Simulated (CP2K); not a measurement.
The system is PbO (Litharge).

```xyz
4
Lattice="3.9900 0.0000 0.0000 0.0000 3.9900 0.0000 0.0000 0.0000 5.0100" Properties=species:S:1:pos:R:3 pbc="T T T"
Pb    1.9950    0.0000    3.8076
Pb    0.0000    1.9950    1.2024
O     1.9950    1.9950    0.0000
O     0.0000    0.0000    0.0000
```

Base run:

| Item | Value |
| --- | --- |
| Program | CP2K 2026.2 |
| Functional | HLE16 |
| Potentials or basis | POTENTIAL_UZH Pb GTH-PBE-q4, O GTH-PBE-q6; TZVP-MOLOPT-PBE-GTH basis |
| Density cutoff | 11565 eV |
| k mesh | 7 × 7 × 6 |
| Occupations | fermi-dirac, width 0.05 eV |
| Spin | no spin polarisation |

Its results: band gap on the k mesh 1.89 eV, indirect (least direct gap 3.00 eV); pressure -5.6 GPa; largest force 1.837 eV/Å.

Question: The run is repeated on the same cell with these changes: functional from HLE16 to LDA. What comes out?

Answer: Band gap on the k mesh 1.12 eV, indirect (least direct gap 2.21 eV); pressure 2.8 GPa; largest force 0.204 eV/Å.

Caveats: the potentials were made for another functional, which shifts forces and pressure; spin-orbit coupling is left out, which as a rule narrows the gap of such compounds by several tenths of an eV; the mesh misses the band edges, which the band path finds closer together; the basis of atomic orbitals isn't converged, which shifts pressures, moduli and gaps; the potentials were made for a functional far from this one (some runs).

Wall-clock times with 4 atoms in the input: LDA band structure, 11 s; HLE16 band structure, 16 s. They ran on one thread of AMD EPYC 9R45 (Zen 5). Launch command: `OMP_NUM_THREADS=1 cp2k.psmp -i pbo_bands.inp -o pbo_bands.out`. The times give a sense of scale, and aren't a controlled comparison. The hosts were shared, so the times are rough.
